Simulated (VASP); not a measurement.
A run of VASP 6.6.1 is set up as follows.

The input INCAR:

```
SYSTEM = CaI
PREC = Accurate
ENCUT = 520
EDIFF = 1E-7
ISMEAR = 0
SIGMA = 0.1
LREAL = .False.
LASPH = .True.
NELM = 100
ALGO = Fast
ISIF = 2
LWAVE = .False.
LCHARG = .False.
GGA = PS
NBANDS = 16
```

Contents of KPOINTS:

```
regular mesh
0
Gamma
  12 12 8
  0 0 0
```

Contents of POSCAR:

```
CaI
1.0
    4.1468204634      0.0000000000      0.0000000000
   -2.0734102317      3.5912518662      0.0000000000
    0.0000000000      0.0000000000      4.5762290000
Ca I
1 1
Direct
    0.0062652247      0.0125304495      0.5000000000
    0.6666666700      0.3333333300      0.0000000000
```

Potentials or basis: VASP PAW PBE potentials, release 64 (Ca_sv, I).

The run is started by

```console
$ cat potpaw_PBE.64/Ca_sv/POTCAR potpaw_PBE.64/I/POTCAR > POTCAR
$ mpirun -np 1 vasp_std > vasp.out
```

Q: Estimate the largest force.

A: 0.058 eV/Å.

Q: What does it give for the band gap on the k mesh?

A: None (metal or under the smearing width).

Q: Estimate the pressure.

A: -1.8 GPa.

Forces on the atoms (eV/Å):
```
Ca   0.000 -0.058  0.000
I    0.000  0.058  0.000
```

Caveat: the PAW data sets were made with another functional, which shifts forces and pressure a little; an odd number of electrons without spin polarisation forces a metal; a magnetic or distorted state may lie lower. The run has no spin-orbit coupling, so splittings on I are missing.

The PBEsol single point behind this (2 atoms in its input) took 3 min on one MPI rank of Intel Xeon Platinum 8488C (Sapphire Rapids). The host was shared with other jobs.
